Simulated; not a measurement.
# Ti2CS (P6_3/mmc): local probes and further properties

Aim: for Ti2CS (P6_3/mmc) in the cell below, make these runs: field gradients and densities at the nuclei; the cell as listed in the source, atoms relaxed.

Program: an electronic-structure code. Level of theory: DFT PBE, scalar-relativistic, plane waves, PAW. These are calculated values, not measurements.

### Step 1. The structure to begin with

The structure is hexagonal, space group P6_3/mmc (No. 194). Conventional cell: a = 3.203 Å, b = 3.203 Å, c = 11.259 Å, α = 90.00°, β = 90.00°, γ = 120.00°. Ti (site symmetry 3m) has 3 C at 2.16 Å and 3 S at 2.51 Å as nearest neighbours. C (site symmetry -3m) is surrounded by 6 Ti at 2.16 Å. Around S (site symmetry -6m2) lie 6 Ti at 2.51 Å.

Coordinates:

```cif
data_structure
_symmetry_space_group_name_H-M 'P 1'
_symmetry_Int_Tables_number 1
_cell_length_a 3.2032
_cell_length_b 3.2032
_cell_length_c 11.2592
_cell_angle_alpha 90.000
_cell_angle_beta 90.000
_cell_angle_gamma 120.000
_cell_volume 100.05
loop_
_atom_site_label
_atom_site_type_symbol
_atom_site_fract_x
_atom_site_fract_y
_atom_site_fract_z
_atom_site_occupancy
Ti1 Ti 0.33333 0.66667 0.09912 1
Ti2 Ti 0.66667 0.33333 0.59912 1
Ti3 Ti 0.33333 0.66667 0.40088 1
Ti4 Ti 0.66667 0.33333 0.90088 1
C1 C 0.00000 0.00000 0.00000 1
C2 C 0.00000 0.00000 0.50000 1
S1 S 0.66667 0.33333 0.25000 1
S2 S 0.33333 0.66667 0.75000 1
```

This cell comes from an earlier session at PBE: 12.506 Å³/atom at 0.01 GPa, on a 12×12×4 mesh.

### Step 2. Field gradients and densities at the nuclei

File input.yaml:

```yaml
crystal:
  lattice:
    - [3.2032361063, 0.0, 0.0]
    - [-1.6016180531, 2.7740838424, 0.0]
    - [0.0, 0.0, 11.259162146]
  atoms:
    - { symbol: Ti, position: [0.3333333333, 0.6666666667, 0.0991173118] }
    - { symbol: Ti, position: [0.6666666667, 0.3333333333, 0.5991173118] }
    - { symbol: Ti, position: [0.3333333333, 0.6666666667, 0.4008826882] }
    - { symbol: Ti, position: [0.6666666667, 0.3333333333, 0.9008826882] }
    - { symbol: C, position: [0.0, 0.0, 0.0] }
    - { symbol: C, position: [0.0, 0.0, 0.5] }
    - { symbol: S, position: [0.6666666667, 0.3333333333, 0.25] }
    - { symbol: S, position: [0.3333333333, 0.6666666667, 0.75] }
basis:
  ecutwfc: 420
  ecutrho_ratio: 4
kpoints:
  mp_grid: { grid: [12, 12, 4] }
hamiltonian:
  xc: pbe
scf:
  occupations: { method: gaussian, width: 0.05 }
output:
  forces: true
  stress: true
  eigenvalues: true
  efg:
    contact_densities: true
    quadrupole_moments_barn: { Ti: 0.247, S: -0.0694 }
```

The run is started by

```console
$ dft run input.yaml --threads 2 --pin off --max-ram 5120MiB --backend cpu --events-out ev --progress --plain --runs-dir out
```

What it wrote:

```text
Warning: RAYON_NUM_THREADS=2 ignored (pool sized by the plan → 2); use --threads N
Engine: dft, x86_64-unknown-linux-gnu
Pseudopotentials: kind: paw
Pseudopotential: Ti, paw, valence charge 12, recommended cutoff 420 eV (normal), Ti.paw
Pseudopotential: C, paw, valence charge 4, recommended cutoff 420 eV (normal), C.paw
Pseudopotential: S, paw, valence charge 6, recommended cutoff 420 eV (normal), S.paw
Functional definition: PBE
  parameter kappa = 0.804
  parameter beta = 0.06672455060314922
  exchange = pbe_x(kappa = kappa, mu = beta*pi^2/3)
  correlation = pbe_c(beta = beta)
Crystal: 8 atoms, lattice volume = 100.049 Å³
Basis set: ecut = 420 eV, 1969 PW (Γ), exchange–correlation on 48×48×160 points (8 copies of the dense FFT grid, shifted against one another)
Bands: 42, of which v1, the nominal top of the filled ones, is band 34 counted from 1 (33 counted from 0)
Symmetry: 24 space group operations
Space group: P63/mmc (ITA 194), of the structure as read, at distance tolerance 4.6e-5 Å
k-points: 57 of 576
Non-local potential: Ti, projectors of the file, l = 0: 3, l = 1: 2, l = 2: 3, l = 3: 1
Non-local potential: C, projectors of the file, l = 0: 2, l = 1: 2, l = 2: 1
Non-local potential: S, projectors of the file, l = 0: 2, l = 1: 2, l = 2: 2
PAW form: soft (Blöchl's): semilocal exchange-correlation on the pseudo side does not see the compensation charge
PAW one-centre angular grid: Ti, 590 points (default); XC on 64 Gauss nodes
PAW one-centre angular grid: C, 110 points (default); XC on 64 Gauss nodes
PAW one-centre angular grid: S, 110 points (default); XC on 64 Gauss nodes
Initial density: superposition of atomic densities (neutral atoms: chi_scale 0, normalization atom), corrected by the library's trained network
Initial wavefunctions: pseudopotential atomic-orbital guess
Functional: x = pbe(κ = 0.804, μ = 0.2195149727645171), c = pbe(β = 0.06672455060314922)
SCF iter   1: F=—  HF=-12314.857202 eV  |F-HF|=—  |Δ(HF+E_count)|=         —  Δρ=1.88e-3  dr2=3.07e-3  ethr=1.77e-3  ⟨swp⟩=5.3  Hψ=9288  notcnv=0  defer=2
preconditioner: auto → Kerker (q_TF=auto, 2.558 Å⁻¹)  [metal: Δε(μ)=0.031 eV  Ē_g=7.046 eV  σ=0.050 eV  W_gap=0.33  n_scr=38 (ndim 8)  ℏωp=22.3 eV  f_vac=0.000  D(μ)=2.76/eV (n_scr^D=8)]
SCF iter   2: F=—  HF=-12314.855209 eV  |F-HF|=—  |Δ(HF+E_count)|=   1.99e-3  Δρ=8.82e-4  dr2=4.70e-4  ethr=4.52e-6  ⟨swp⟩=2.2  Hψ=3649  notcnv=0  defer=7
SCF iter   3: F=—  HF=-12314.855622 eV  |F-HF|=—  |Δ(HF+E_count)|=   4.13e-4  Δρ=2.94e-4  dr2=6.08e-5  ethr=6.91e-7  ⟨swp⟩=2.0  Hψ=3130  notcnv=0  defer=7
SCF iter   4: F=—  HF=-12314.855679 eV  |F-HF|=—  |Δ(HF+E_count)|=   5.68e-5  Δρ=5.39e-5  dr2=6.57e-6  ethr=8.94e-8  ⟨swp⟩=2.0  Hψ=3285  notcnv=0  defer=7
SCF iter   5: F=—  HF=-12314.855678 eV  |F-HF|=—  |Δ(HF+E_count)|=   2.38e-7  Δρ=1.72e-5  dr2=7.89e-7  ethr=9.66e-9  ⟨swp⟩=2.1  Hψ=3027  notcnv=0  defer=7
SCF iter   6: F=-12314.855678 eV  HF=-12314.855678 eV  |F-HF|=2.53e-8  |Δ(HF+E_count)|=   1.27e-7  Δρ=5.49e-6  dr2=4.29e-8  ethr=1.47e-10  ⟨swp⟩=8.7  Hψ=9228  notcnv=0
SCF 1 converged in 6 iterations: F = -12314.855678 eV  dr2 = 4.29e-8
SCF converged after 6 iterations
Free energy (F): -12314.855678 eV
Harris-Foulkes:  -12314.855678 eV  (|F-HF|=2.53e-8)
Internal energy: -12314.852228 eV  (E = F + TS)
E sigma→0 (E₀):  -12314.853953 eV
Entropy (-TS):   -0.003450 eV (-0.431 meV/atom)
Fermi energy:    14.283403 eV
--- Per-component energies (eV) ---
  E_band       = -487.544251
  E_kinetic    = 1491.945263
  E_local      = -3634.009809  (includes V_loc(G=0)·N_el)
  E_nonlocal   = 136.008084
  E_hartree    = 1507.518026
  E_xc         = -688.992206
  E_vxc        = -793.934322  (∫ρ·V_xc dr)
  E_paw        = -5586.743697  (= ΣΔE_a)
  E_vpaw       = -702.595914  (= ΣTr[D̂ρ^β])
  E_aug_tail   = 0.000515  (compensation charges beyond the density's cutoff)
  E_ewald      = -5540.578405
  E_smearing   = -0.003450  (= −TS)
  E_closure    = 0.000000  (closes the sum)
  Σ components = -12314.855678   (vs F -12314.855678, Δ=0.00e0)
--- Forces (eV/Å), atoms counted from 1 ---
  atom   1  Ti    -0.00000000     0.00000000    -0.00089231
  atom   2  Ti     0.00000000    -0.00000000    -0.00089231
  atom   3  Ti     0.00000000     0.00000000     0.00089231
  atom   4  Ti     0.00000000    -0.00000000     0.00089231
  atom   5  C      0.00000000     0.00000000     0.00000000
  atom   6  C      0.00000000     0.00000000     0.00000000
  atom   7  S      0.00000000    -0.00000000     0.00000000
  atom   8  S     -0.00000000     0.00000000     0.00000000
  max |Σ_I F_I| component: 1.43e-16 eV/Å
--- Stress (GPa, compression-positive) ---
        0.005090      -0.000000       0.000000
       -0.000000       0.005090       0.000000
        0.000000       0.000000       0.008675
  P = ⅓ Tr σ = 0.0063 GPa (0.063 kbar)
--- PAW observables at the nuclei: V_zz in 10²¹ V/m², potentials from the cell's mean, atoms counted from 1 ---
  atom   1  Ti V_zz =    +0.535469   η = 0.0000   by run symmetry: allowed   C_q = +3.1981 MHz
            electrostatic potential = -2531.989306 V   contact ρ = 56784.162807 e/Å³
  atom   2  Ti V_zz =    +0.535469   η = 0.0000   by run symmetry: allowed   C_q = +3.1981 MHz
            electrostatic potential = -2531.989306 V   contact ρ = 56784.162807 e/Å³
  atom   3  Ti V_zz =    +0.535469   η = 0.0000   by run symmetry: allowed   C_q = +3.1981 MHz
            electrostatic potential = -2531.989306 V   contact ρ = 56784.162807 e/Å³
  atom   4  Ti V_zz =    +0.535469   η = 0.0000   by run symmetry: allowed   C_q = +3.1981 MHz
            electrostatic potential = -2531.989306 V   contact ρ = 56784.162807 e/Å³
  atom   5  C  V_zz =    +0.419308   η = 0.0000   by run symmetry: allowed
            electrostatic potential = -421.431485 V   contact ρ = 869.473803 e/Å³
  atom   6  C  V_zz =    +0.419308   η = 0.0000   by run symmetry: allowed
            electrostatic potential = -421.431485 V   contact ρ = 869.473803 e/Å³
  atom   7  S  V_zz =    +2.216685   η = 0.0000   by run symmetry: allowed   C_q = -3.7198 MHz
            electrostatic potential = -1638.997907 V   contact ρ = 19764.770399 e/Å³
  atom   8  S  V_zz =    +2.216685   η = 0.0000   by run symmetry: allowed   C_q = -3.7198 MHz
            electrostatic potential = -1638.997907 V   contact ρ = 19764.770399 e/Å³
--- Band table (eV; the first three rows and the last of 57) ---
  k-point 0: bands = ["-42.8931", "-42.8894", "-42.8259", "-42.8221", "-19.4106", "-19.3513", "-19.0792", "-19.0403", "-19.0403", "-19.0358", "-19.0358", "-19.0163", "-18.9821", "-18.9821", "-18.9776", "-18.9776", "-1.0080", "-0.8215", "2.7359", "3.4206", "7.1841", "9.4549", "9.6653", "10.6611", "10.6611", "11.2588", "11.2588", "12.0152", "12.0152", "12.4680", "13.6961", "13.6961", "14.0746", "14.2014", "14.2014", "14.3852", "14.3852", "15.1804", "15.1804", "15.3000", "15.7765", "15.7765"]
  k-point 1: bands = ["-42.8926", "-42.8900", "-42.8253", "-42.8226", "-19.4032", "-19.3616", "-19.0684", "-19.0397", "-19.0397", "-19.0365", "-19.0365", "-19.0243", "-18.9814", "-18.9814", "-18.9782", "-18.9782", "-0.9827", "-0.8510", "2.8266", "3.3071", "7.3947", "8.6958", "10.4643", "10.7147", "10.7147", "11.1006", "11.1006", "12.1015", "12.2697", "12.2697", "13.3489", "13.3489", "14.2361", "14.2361", "14.3237", "14.4061", "14.4061", "15.1296", "15.4897", "15.4897", "15.8696", "15.8696"]
  k-point 2: bands = ["-42.8913", "-42.8913", "-42.8239", "-42.8239", "-19.3837", "-19.3837", "-19.0450", "-19.0450", "-19.0381", "-19.0381", "-19.0381", "-19.0381", "-18.9798", "-18.9798", "-18.9798", "-18.9798", "-0.9190", "-0.9190", "3.0559", "3.0559", "7.9451", "7.9451", "10.8705", "10.8705", "10.8705", "10.8705", "11.3403", "11.3403", "12.7794", "12.7794", "12.7794", "12.7794", "14.3254", "14.3254", "14.3254", "14.3254", "14.7559", "14.7559", "16.0705", "16.0705", "16.0705", "16.0705"]
  k-point 56: bands = ["-42.8278", "-42.8278", "-42.8244", "-42.8244", "-19.2924", "-19.2924", "-19.2755", "-19.2755", "-19.2634", "-19.2634", "-19.1061", "-19.1061", "-19.0628", "-19.0628", "-19.0421", "-19.0421", "0.9079", "0.9079", "4.2631", "4.2631", "8.1743", "8.1743", "8.3674", "8.3674", "9.2233", "9.2233", "10.2395", "10.2395", "10.6333", "10.6333", "11.4871", "11.4871", "14.2193", "14.2193", "14.9317", "14.9317", "15.5469", "15.5469", "16.4158", "16.4158", "16.6271", "16.6271"]
```

Run time: 4.9 s. Hardware: 2 threads of Intel Xeon 6975P-C (Granite Rapids), shared host; peak memory 0.58 GiB.

In short: volume 12.506 Å³/atom, pressure 0.01 GPa, a metal on this mesh.

| site | Vzz (10²¹ V/m²) | η | isotope | CQ (MHz) |
| --- | --- | --- | --- | --- |
| Ti1 | 0.535 | 0.00 | 49Ti | 3.20 |
| Ti2 | 0.535 | 0.00 | 49Ti | 3.20 |
| Ti3 | 0.535 | 0.00 | 49Ti | 3.20 |
| Ti4 | 0.535 | 0.00 | 49Ti | 3.20 |
| C5 | 0.419 | 0.00 | - | - |
| C6 | 0.419 | 0.00 | - | - |
| S7 | 2.217 | 0.00 | 33S | -3.72 |
| S8 | 2.217 | 0.00 | 33S | -3.72 |

(Part 1 of 2 ends here.)
